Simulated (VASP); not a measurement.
# ZrO₂: self-consistent run

ZrO₂, Pmm2 (no. 25), 6 atoms in the cell. LDA; PAW potentials Zr_sv, O (LDA set).

The cell is changed on purpose: last atom moved by 0.08 Å along z, cell strained by +1.5% along z.

What the run is for: all.

## Input

INCAR:
```
GGA = CA ; ISMEAR = 0
SIGMA = 0.03 ; LWAVE = F
LCHARG = F ; ISIF = 2
PREC = Accurate ; LASPH = T
LREAL = F ; ALGO = Normal
EDIFF = 1E-8 ; NELM = 120
GGA_COMPAT = F ; ENCUT = 840
EFERMI = MIDGAP ; KPAR = 2
NBANDS = 52 ; ADDGRID = F
```

KPOINTS:
```
Automatic mesh
0
Gamma
  10 10 7
  0 0 0
```

POSCAR:
```
ZrO2
1.0
    3.5961000000      0.0000000000      0.0000000000
    0.0000000000      3.5961000000      0.0000000000
    0.0000000000      0.0000000000      5.2546550000
Zr O
2 4
Direct
    0.5000000000      0.5000000000      0.5000000000
    0.0000000000      0.0000000000      0.0000000000
    0.5000000000      0.0000000000      0.7970000000
    0.5000000000      0.0000000000      0.2970000000
    0.0000000000      0.5000000000      0.7030000000
    0.0000000000      0.5000000000      0.2184529700
```

Commands:
```
cat potpaw_LDA.64/Zr_sv/POTCAR potpaw_LDA.64/O/POTCAR > POTCAR
mpirun -np 2 vasp_std > vasp.out
```

## Result

- Pressure (GPa): -10.47
- Gap on the mesh (eV): 3.784
- Fermi level (eV): 8.031

Levels at the zone centre (eV from the valence top there):

| 1 | 2 | 3 |
|---|---|---|
| -0.119 | 0.000 | 3.884 |

The largest force is 1.111 eV/A.

VASP 6.6.1 took 359 s on 2 cores (Intel Xeon Platinum 8259CL @ 2.50GHz (Skylake/Cascade Lake)), a shared host.
